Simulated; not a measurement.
## Vacancy hop by nudged elastic band: LaSi

The input file (plane waves):

```yaml
crystal:
  lattice:
    - [8.302259, 0.0, 0.0]
    - [0.0, 7.90597, 0.0]
    - [0.0, 0.0, 5.964153]
  atoms:
    - { symbol: La, position: [0.17975479, 0.12375596, 0.11094267] }
    - { symbol: La, position: [0.32359837, 0.37623856, 0.61787829] }
    - { symbol: La, position: [0.82221138, 0.38000643, 0.88614659] }
    - { symbol: Si, position: [0.02892058, 0.12295599, 0.60681951] }
    - { symbol: Si, position: [0.47185861, 0.37123427, 0.11853502] }
    - { symbol: Si, position: [0.53240181, 0.12721766, 0.8915926] }
    - { symbol: Si, position: [0.96697532, 0.37897215, 0.39330287] }
    - { symbol: La, position: [0.17509076, 0.62777032, 0.11348609] }
    - { symbol: La, position: [0.32077839, 0.87234109, 0.61190233] }
    - { symbol: La, position: [0.68161422, 0.62123912, 0.38943886] }
    - { symbol: La, position: [0.8203632, 0.87538636, 0.8868192] }
    - { symbol: Si, position: [0.03126285, 0.62442208, 0.61079736] }
    - { symbol: Si, position: [0.47087233, 0.87310896, 0.10944385] }
    - { symbol: Si, position: [0.52628971, 0.62093396, 0.8926059] }
    - { symbol: Si, position: [0.97054994, 0.87548001, 0.39254332] }
kpoints:
  mp_grid: { grid: [2, 2, 3] }
magnetization:
  spin_polarized: false
scf:
  occupations: { method: gaussian, width: 0.1 }
hamiltonian:
  pseudopotentials: { kind: paw }
  xc: pbe
basis:
  ecutwfc: 420
neb:
  images: 3
  relax_end_points: true
  climbing: true
  f_tol: 0.1
  max_iterations: 40
  order_check: false
  final_atoms:
    - { symbol: La, position: [0.17975479, 0.12375596, 0.11094267] }
    - { symbol: La, position: [0.32359837, 0.37623856, 0.61787829] }
    - { symbol: La, position: [0.82221138, 0.38000643, 0.88614659] }
    - { symbol: Si, position: [0.02892058, 0.12295599, 0.60681951] }
    - { symbol: Si, position: [0.47185861, 0.37123427, 0.11853502] }
    - { symbol: Si, position: [0.53240181, 0.12721766, 0.8915926] }
    - { symbol: Si, position: [0.96697532, 0.37897215, 0.39330287] }
    - { symbol: La, position: [0.17509076, 0.62777032, 0.11348609] }
    - { symbol: La, position: [0.32077839, 0.87234109, 0.61190233] }
    - { symbol: La, position: [0.68161422, 0.62123912, 0.38943886] }
    - { symbol: La, position: [0.68002516, 1.12618873, 1.38494808] }
    - { symbol: Si, position: [0.03126285, 0.62442208, 0.61079736] }
    - { symbol: Si, position: [0.47087233, 0.87310896, 0.10944385] }
    - { symbol: Si, position: [0.52628971, 0.62093396, 0.8926059] }
    - { symbol: Si, position: [0.97054994, 0.87548001, 0.39254332] }
```

Run with:

```bash
dft run input.yaml --threads 4 --pin off --max-ram 8192MiB --backend cpu --events-out ev --progress --plain --runs-dir out
```

Origin of the cell: a database entry, scaled a little.

The cell is 1×2×1 cells of LaSi with one La taken out; atom 11 (La) hops into the empty site, 3.76 Å away before the end points are relaxed. All atoms were shaken by about 0.02 Å first.

Output (shortened):

```
Warning: neb: disabling space-group detection — the band's intermediate images generally break the endpoint symmetry, so no spatial operation reduces the k-mesh or symmetrises the density, ex […]
Pseudopotentials: kind: paw
Pseudopotential: La, paw, valence charge 11, recommended cutoff 420 eV (normal), La.paw
Pseudopotential: Si, paw, valence charge 4, recommended cutoff 420 eV (normal), Si.paw
Functional definition: PBE
  exchange = pbe_x(kappa = kappa, mu = beta*pi^2/3)
  correlation = pbe_c(beta = beta)
parallel-image band execution: 3 concurrent image workers
NEB image 0
Crystal: 15 atoms, lattice volume = 391.472 Å³
Basis set: ecut = 420 eV, 7655 PW (Γ), exchange–correlation on 120×108×80 points (8 copies of the dense FFT grid, shifted against one another)
Bands: 70, of which v1, the nominal top of the filled ones, is band 55 counted from 1 (54 counted from 0)
[… 6 lines left out …]
Initial density: superposition of atomic densities (neutral atoms: chi_scale 0, normalization atom), corrected by the library's trained network
Functional: x = pbe(κ = 0.804, μ = 0.219515), c = pbe(β = 0.066725)
SCF iter   1: F=—  HF=-48845.812847 eV  Δρ=3.73e-3  dr2=1.31e-1
SCF iter   2: F=—  HF=-48845.798118 eV  Δρ=2.13e-3  dr2=3.29e-2  defer=43
SCF iter   3: F=—  HF=-48845.797754 eV  Δρ=5.11e-4  dr2=2.12e-3  defer=43
[… 2 lines left out …]
SCF iter   6: F=—  HF=-48845.797751 eV  Δρ=1.37e-5  dr2=1.69e-6  defer=45
SCF iter   7: F=—  HF=-48845.797752 eV  Δρ=4.61e-6  dr2=1.96e-7  defer=45
SCF iter   8: F=-48845.797753 eV  HF=-48845.797753 eV  Δρ=1.63e-6  dr2=2.34e-8
NEB iter   1: max|band force component| = 3.055e0 eV/Å  barrier→ = 3.1657 eV  barrier← = 3.1657 eV  Δτ_max = 0.2000 Å  (46 SCF iters)
NEB iter   2: max|band force component| = 1.194e0 eV/Å  barrier→ = 1.9587 eV  barrier← = 1.9587 eV  Δτ_max = 0.1348 Å  (30 SCF iters)
NEB iter   3: max|band force component| = 4.766e-1 eV/Å  barrier→ = 1.6282 eV  barrier← = 1.6282 eV  CI = image 2  Δτ_max = 0.1946 Å  (25 SCF iters)
NEB iter   4: max|band force component| = 1.266e-1 eV/Å  barrier→ = 1.6227 eV  barrier← = 1.6226 eV  CI = image 2  Δτ_max = 0.0753 Å  (24 SCF iters)
NEB iter   5: max|band force component| = 6.337e-2 eV/Å  barrier→ = 1.6207 eV  barrier← = 1.6206 eV  CI = image 2  Δτ_max = 0.0188 Å  (22 SCF iters)
NEB iter   6: max|band force component| = 6.017e-2 eV/Å  barrier→ = 1.6182 eV  barrier← = 1.6182 eV  CI = image 2  Δτ_max = 0.0000 Å  (7 SCF iters)
--- NEB band (5 images, 6 band iterations, 154 SCF iterations, 68 more in tests of the images' electronic states and relaxations of end points) ---
  forward barrier  = 1.618172 eV
  backward barrier = 1.618154 eV
  lagrangian_above_aufbau_ev (what the smearing adds, to first order; not taken off the barriers): saddle image -0.031757 eV, end points -0.037811 and -0.037885 eV
  climbing image's point = of an order that was not read
  energies are F+E_penalty+E_count in eV, relative to image 0
  image     s (Å)  Δ vs image 0  max|band force component| (eV/Å)
      0    0.0000      0.000000                                 —
      1    0.8354      0.850776                          6.017e-2
  *   2    1.6724      1.618172                          4.267e-2
      3    2.7707      0.915798                          5.815e-2
      4    3.8659      0.000018                                 —
```

The converged band:

```csv
image,path over all atoms (Å),ΔF (eV),La x,y,z (Å)
0,0.00,0.000,6.76,6.97,5.32
1,0.84,0.851,6.70,7.47,5.95
2,1.67,1.618,6.61,8.09,6.52
3,2.77,0.916,6.16,8.61,7.40
4,3.87,0.000,5.69,8.84,8.30
```

Relaxed start, forces in eV/Å:

```xyz
15
Lattice="8.302 0.000 0.000 0.000 7.906 0.000 0.000 0.000 5.964" Properties=species:S:1:pos:R:3:forces:R:3 pbc="T T T" image=0
La    1.467    0.986    0.678   -0.004    0.000   -0.003
La    2.730    2.918    3.588    0.002    0.002    0.000
La    6.765    2.907    5.316    0.001    0.000    0.002
Si    0.293    0.986    3.704   -0.003   -0.001   -0.001
Si    3.895    2.976    0.659    0.002    0.001   -0.001
Si    4.342    0.986    5.321   -0.004    0.002    0.001
Si    8.037    2.976    2.357    0.002   -0.001    0.001
La    1.474    4.939    0.686    0.000   -0.001   -0.001
La    2.731    6.960    3.587    0.001    0.000    0.001
La    5.653    4.939    2.317    0.000    0.001    0.002
La    6.765    6.971    5.316    0.002   -0.002    0.001
Si    0.307    4.939    3.733    0.000    0.000    0.001
Si    3.896    6.901    0.659   -0.001    0.001   -0.001
Si    4.401    4.939    5.241    0.001    0.001    0.000
Si    8.036    6.903    2.357    0.003   -0.001   -0.001
```

Highest image (2), forces in eV/Å:

```xyz
15
Lattice="8.302 0.000 0.000 0.000 7.906 0.000 0.000 0.000 5.964" Properties=species:S:1:pos:R:3:forces:R:3 pbc="T T T" image=2
La    1.468    0.978    0.702    0.007   -0.012    0.003
La    2.678    2.975    3.611   -0.008    0.000   -0.002
La    6.698    2.951    5.177   -0.005    0.019   -0.018
Si    0.208    0.963    3.720    0.021   -0.002    0.004
Si    3.883    2.978    0.715   -0.011    0.015    0.008
Si    4.158    1.039    5.259    0.024    0.002   -0.015
Si    7.987    2.919    2.271    0.004   -0.008    0.001
La    1.412    4.954    0.675   -0.018    0.010    0.011
La    2.741    6.899    3.623    0.003    0.010    0.011
La    5.690    4.967    2.357    0.008   -0.012    0.031
La    6.613    8.090    6.524   -0.009   -0.010    0.002
Si    0.283    4.840    3.762    0.000   -0.042    0.014
Si    3.841    6.922    0.695   -0.005    0.001   -0.010
Si    4.394    4.951    5.344    0.009   -0.009   -0.011
Si    8.158    6.793    2.569   -0.021    0.038   -0.028
```

Relaxed end, forces in eV/Å:

```xyz
15
Lattice="8.302 0.000 0.000 0.000 7.906 0.000 0.000 0.000 5.964" Properties=species:S:1:pos:R:3:forces:R:3 pbc="T T T" image=4
La    1.424    0.943    0.605   -0.003   -0.002   -0.001
La    2.680    2.963    3.668    0.000    0.000    0.000
La    6.803    2.963    5.299   -0.001    0.000    0.002
Si    0.258    1.001    3.640   -0.002    0.001   -0.002
Si    3.847    2.963    0.751    0.002    0.000    0.001
Si    4.419    1.000    5.338   -0.002   -0.001    0.001
Si    8.055    2.963    2.258   -0.005    0.001    0.004
La    1.424    4.984    0.605   -0.003    0.000   -0.001
La    2.685    6.916    3.659    0.011    0.001    0.000
La    5.691    4.995    2.334   -0.003   -0.003   -0.002
La    5.691    8.837    8.298    0.000    0.003   -0.001
Si    0.258    4.926    3.640   -0.001   -0.001   -0.001
Si    3.861    6.916    0.721    0.003    0.000    0.001
Si    4.419    4.926    5.338   -0.002    0.002    0.001
Si    8.113    6.916    2.338    0.006    0.000   -0.001
```

Barrier of this path: 1.62 eV forwards, 1.62 eV backwards, after 6 band iterations.

Caveats: no moments, though an odd count or open d shells may carry them; no spin-orbit coupling, though heavy elements are present; the k mesh is coarse if the cell is a metal; a small cell with a neutral vacancy and no spin, whose shape can make like sites unlike; the cell is held at a rescaled volume, and strain moves barriers; the hop was drawn among near neighbours and need not be the easiest path; few images and a loose tolerance, and neither the top nor the ends were tested for their order.

It ran for 3.5 min on 4 threads of Arm Neoverse V1, on a shared host, peak memory 1.6 GiB, from the program's own first density.
